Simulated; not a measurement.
**Troubleshooting: Ti₃O₅**

We look at Ti₃O₅: the coordinates of a database entry, unrelaxed (space group Cmcm), with 16 atoms per cell. Forces or pressure are large there, so the entry is far from the computed equilibrium and may be faulty or of a sample under other conditions. Source: COD entry 1530663; the sample's temperature and pressure aren't taken into account, and it need not be the stable phase.

Method: DFT, PBE, PAW, plane waves, scalar-relativistic in a development build ahead of 0.2.0.

```yaml
crystal:
  lattice:
    - [1.8735, -4.7325, 0.0]
    - [1.8735, 4.7325, 0.0]
    - [0.0, 0.0, 9.715]
  atoms:
    - { symbol: Ti, position: [0.868, 0.132, 0.061] }
    - { symbol: Ti, position: [0.132, 0.868, 0.561] }
    - { symbol: Ti, position: [0.132, 0.868, 0.939] }
    - { symbol: Ti, position: [0.868, 0.132, 0.439] }
    - { symbol: O, position: [0.696, 0.304, 0.562] }
    - { symbol: O, position: [0.304, 0.696, 0.062] }
    - { symbol: O, position: [0.304, 0.696, 0.438] }
    - { symbol: O, position: [0.696, 0.304, 0.938] }
    - { symbol: O, position: [0.957, 0.043, 0.616] }
    - { symbol: O, position: [0.043, 0.957, 0.116] }
    - { symbol: O, position: [0.043, 0.957, 0.384] }
    - { symbol: O, position: [0.957, 0.043, 0.884] }
    - { symbol: O, position: [0.223, 0.777, 0.75] }
    - { symbol: O, position: [0.777, 0.223, 0.25] }
    - { symbol: Ti, position: [0.805, 0.195, 0.75] }
    - { symbol: Ti, position: [0.195, 0.805, 0.25] }
hamiltonian:
  xc: pbe
  pseudopotentials: { kind: paw }
basis:
  ecutwfc: 420
kpoints:
  mp_grid: { grid: [4, 4, 2] }
scf:
  occupations: { method: fermi_dirac, width: 0.03 }
  lower_state_search: "off"
  algorithm: density_mixing
  max_iter: 60
  mixing: { algorithm: anderson, ndim: 1, beta: 0.05, preconditioner: none }
output:
  forces: true
  stress: true
```

The starting density is a sum of atomic densities corrected by a trained network, so it is already close to self-consistency.

A semilocal functional without U tends to delocalise d and f electrons, and can give a metal where the real compound is an insulator.

The run was started with:
```sh
dft run input.yaml --threads 2 --pin off --max-ram 5120MiB --backend cpu --events-out ev --progress --plain --runs-dir out
```

It took 22 s on 2 threads of Arm Neoverse V2 (shared host), peak memory 0.52 GiB.

```tsv
iteration	Harris–Foulkes energy + 20693 (eV)	density residual (eV)
1	0.6016	1.03e-01
2	0.6071	6.92e-02
3	0.6102	5.60e-02
4	0.6125	4.59e-02
5	0.6142	3.81e-02
6	0.6156	3.19e-02
12	0.6191	1.23e-02
17	0.6196	5.96e-03
22	0.6196	2.99e-03
28	0.6194	1.37e-03
33	0.6193	7.32e-04
39	0.6191	3.58e-04
44	0.6190	2.01e-04
49	0.6189	1.15e-04
55	0.6187	6.01e-05
56	0.6186	5.40e-05
57	0.6186	4.86e-05
58	0.6186	4.37e-05
59	0.6186	3.93e-05
60	0.6186	3.54e-05
```

The run ends with: did not converge after 60 iterations: dr2 = 3.54e-5 (threshold 1.00e-7), under the density mixer `anderson` [...]

Problem. Diagnose the failure and say what to change.

Solution. The residual is still falling at the end, but too slowly: by 3.5 decades in 60 iterations (from 1.0e-01 to 3.5e-05 eV); the run has run out of iterations. The setting at fault is “linear mixing, β 0.05, no preconditioner”: with the default settings (MSR1 mixing, preconditioner LDOS) the same cell converges in 9 iterations, with no gap on the k-mesh. With simple mixing and a small β each step removes only a small part of the error. Changes that cure it: iteration limit raised to 200 (120 iterations); a switch to direct minimisation allowed after 20 iterations, with a limit of 60 (25 iterations). No help: Kerker preconditioner added (still too slow, last residual 4e-04 eV); β raised to 0.5 (cycles, last residual 1e+04 eV).
